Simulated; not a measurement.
This script for the program, Python API starts 3 runs on BiSe, space group C2/m. What input does the engine get in each?

The script, `bise_drho.py`:
```python
# -*- coding: utf-8 -*-
import dft as az
import numpy as np

vectors0 = np.array([
    [2.98403, -2.97372, 0.0],
    [2.98403, 2.97372, 0.0],
    [-2.96259, 0.0, 12.55992],
])
sites = [
    ("Bi", (0.31453, 0.31453, 0.13619)),
    ("Bi", (0.68547, 0.68547, 0.86381)),
    ("Se", (0.19343, 0.19343, 0.89732)),
    ("Se", (0.80657, 0.80657, 0.10268)),
]


def make_crystal(cell):
    crystal = az.Crystal(lattice=az.Lattice.of(cell))
    for symbol, position in sites:
        crystal = crystal.atom(symbol, position)
    return crystal

def solve(crystal):
    return (
        crystal.calculation()
        .occupations(az.OccupationsMethod.FERMI_DIRAC, width=0.15)
        .functional("PBEsol")
        .basis(460, grid_basis="typed")
        .kpoints(6, 6, 2)
        .density()
        .run(threads=1)
    )


whole = solve(make_crystal(vectors0))
difference = whole.density().channels[0].density_e_per_ang3.copy()
binding = whole.report["free_energy_ev"]
for element in ["Bi", "Se"]:
    part = az.Crystal(lattice=az.Lattice.of(vectors0))
    for symbol, position in sites:
        if symbol == element:
            part = part.atom(symbol, position)
    alone = solve(part)
    difference -= alone.density().channels[0].density_e_per_ang3
    binding -= alone.report["free_energy_ev"]
    print(f"{element} sublattice: {alone.report['n_electrons']:g} electrons, {alone.report['n_iterations']} iterations")

voxel = abs(np.linalg.det(vectors0)) / difference.size
print(f"energy of the crystal less its unpolarised sublattices: {binding / len(sites):.4f} eV/atom")
print(f"net charge of the difference {difference.sum() * voxel:.5f} e, charge rearranged {0.5 * np.abs(difference).sum() * voxel:.3f} e")
print(f"extremes {difference.min():.4f} and {difference.max():.4f} e/A^3")
for (symbol, position) in sites:
    index = tuple(int(round(p * n)) % n for p, n in zip(position, difference.shape))
    print(f"  change of the pseudo-density at the grid point nearest {symbol}: {difference[index]:+.4f} e/A^3")
```

Run 1:
```yaml
crystal:
  lattice:
    - [2.98403, -2.97372, 0.0]
    - [2.98403, 2.97372, 0.0]
    - [-2.96259, 0.0, 12.55992]
  atoms:
    - { symbol: Bi, position: [0.31453, 0.31453, 0.13619] }
    - { symbol: Bi, position: [0.68547, 0.68547, 0.86381] }
    - { symbol: Se, position: [0.19343, 0.19343, 0.89732] }
    - { symbol: Se, position: [0.80657, 0.80657, 0.10268] }
basis:
  ecutwfc: 460.0
  fft_grid_basis: typed
kpoints:
  mp_grid:
    grid: [6, 6, 2]
hamiltonian:
  xc: pbesol
scf:
  occupations:
    method: fermi_dirac
    width: 0.15
output:
  write_density: true
```

Run 2, against run 1:
```diff
-    - { symbol: Se, position: [0.19343, 0.19343, 0.89732] }
-    - { symbol: Se, position: [0.80657, 0.80657, 0.10268] }
```

Run 3, against run 1:
```diff
-    - { symbol: Bi, position: [0.31453, 0.31453, 0.13619] }
-    - { symbol: Bi, position: [0.68547, 0.68547, 0.86381] }
```

```console
$ python bise_drho.py
Bi sublattice: 30 electrons, 7 iterations
Se sublattice: 32 electrons, 11 iterations
energy of the crystal less its unpolarised sublattices: -2.2503 eV/atom
net charge of the difference 0.00000 e, charge rearranged 0.632 e
extremes -0.0461 and 0.0660 e/A^3
  change of the pseudo-density at the grid point nearest Bi: -0.0021 e/A^3
  change of the pseudo-density at the grid point nearest Bi: -0.0021 e/A^3
  change of the pseudo-density at the grid point nearest Se: -0.0461 e/A^3
  change of the pseudo-density at the grid point nearest Se: -0.0461 e/A^3
```

What to keep in mind:
- The cell holds layers, chains or clusters in vacuum, no bulk phase.
- For a metal this k-point mesh is coarse: on a finer one energies can move by several to tens of meV an atom and pressures by half a GPa or more, differences at one mesh by less.
- Points of the mesh across the vacuum add cost only.
- Spin-orbit coupling, which matters for elements this heavy, is left out.
- The fields are valence quantities on the plane-wave grid; their values near the nuclei depend on the potentials.
- The structure comes from a database of computed cells and needn't be a stable or known phase.
- Charge moved counts every rearrangement, bonding and polarisation too, and is no transfer between atoms; the bare sublattices are artificial references. Values near the nuclei depend on the potentials.
- It ran for 21 s on 1 thread of Arm Neoverse V2 (shared host), peak memory 0.58 GiB.
